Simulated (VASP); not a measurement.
Runs of VASP 6.6.1 on SrZrO3. It takes space group Pm-3m (No. 221, cubic). Conventional cell: a = 4.132 Å, b = 4.132 Å, c = 4.132 Å, α = 90.00°, β = 90.00°, γ = 90.00°. Sr (site symmetry m-3m) has 12 O at 2.92 Å as nearest neighbours. Zr (site symmetry m-3m) is surrounded by 6 O at 2.07 Å. Around O (site symmetry 4/mmm) lie 2 Zr at 2.07 Å. Measurements of this composition are mostly on another form, of space group No. 62.

```tsv
potentials or basis	k mesh	cutoff (eV)	smearing	gap on the mesh (eV)	pressure (GPa)
VASP PAW PBE potentials, release 64 (Sr_sv, Zr_sv, O)	6 × 6 × 6	520	gaussian 0.5 eV	3.29	0.2
VASP PAW PBE potentials, release 64 (Sr_sv, Zr_sv, O)	8 × 8 × 8	520	gaussian 0.02 eV	3.29	0.2
VASP PAW PBE potentials, release 64 (Sr_sv, Zr_sv, O)	6 × 6 × 6	700	gaussian 0.02 eV	3.29	(a)
VASP PAW PBE potentials, release 64 (Sr_sv, Zr_sv, O_h)	6 × 6 × 6	900	gaussian 0.02 eV	3.29	-0.2
```

Alike in all rows: task single point; level PBEsol; no spin polarisation; cell as given.

Question: Estimate the missing entries.

Answer: (a) 0.0.

Caveats: the PAW data sets were made with another functional, which shifts forces and pressure a little; the cutoff is under 1.25 times the usual one of these potentials, so pressure, stress and relaxed cells hold a basis-set (Pulay) error (some runs).

A k mesh can miss the band edges, and the runs leave out spin-orbit coupling on Sr, Zr.

Run times: 4 timed runs behind this (PBEsol single point; inputs of 5 atoms) took 31 to 72 s of wall time each, on one MPI rank of Intel Xeon Platinum 8259CL (Skylake/Cascade Lake). Launch command: `mpirun -np 1 vasp_std > vasp.out`. The hosts were shared, so the times are rough.
